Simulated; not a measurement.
# AlSbO4: excitons and shallow donors from band masses and screening

Computed with DFT PBE, scalar-relativistic, plane waves, PAW.

Settings: cutoff 420 eV, Γ-centred mesh 6×6×10 on the computed 6-atom cell, Gaussian smearing of 0.02 eV; no spin polarisation.

Relaxed cell: Cmmm, a = 6.354 Å, b = 6.551 Å, c = 3.050 Å, α = 90.00°, β = 90.00°, γ = 90.00°, 6 atoms in the primitive cell. Whether it is the stable form of this composition wasn't checked.

The calculation gives a Kohn–Sham gap of 1.58 eV, an electron mass of 0.263 mₑ and a hole mass of 1.32 mₑ (harmonic means over x, y, z and over the bands degenerate at each edge), and ε∞ = 4.35 (independent particles, mean of the diagonal). Masses and screening differ among the axes, which the isotropic model averages.

**Question.** Estimate the binding energy and radius of a Wannier–Mott exciton and of a shallow donor, and say whether the hydrogenic model can hold.

**Answer.** The reduced mass is μ = mₙmₕ/(mₙ + mₕ) = 0.219 mₑ, with mₙ and mₕ the band masses. With E_b = 13.606 eV × μ/ε² and a = 0.529 Å × ε/μ (μ in mₑ) the exciton has E_b = 158 meV and a = 10.5 Å. For a donor μ is the electron mass: 189 meV and 8.8 Å. The exciton's radius is 3 times the shortest lattice vector (3.05 Å), so the continuum picture is reasonable. In a polar crystal the ions screen too, so a state bound more weakly than an optical phonon feels the larger static constant, which lowers the energy and widens the orbit. The other way, the small Kohn–Sham gap and the missing local fields make ε∞ too large and the masses tend to be too light, which underbinds.

Spin-orbit coupling is left out, which matters for the bands of heavy elements.

Cost: 4 runs of about 5 core-minutes in all, on Arm Neoverse V2 (shared hosts).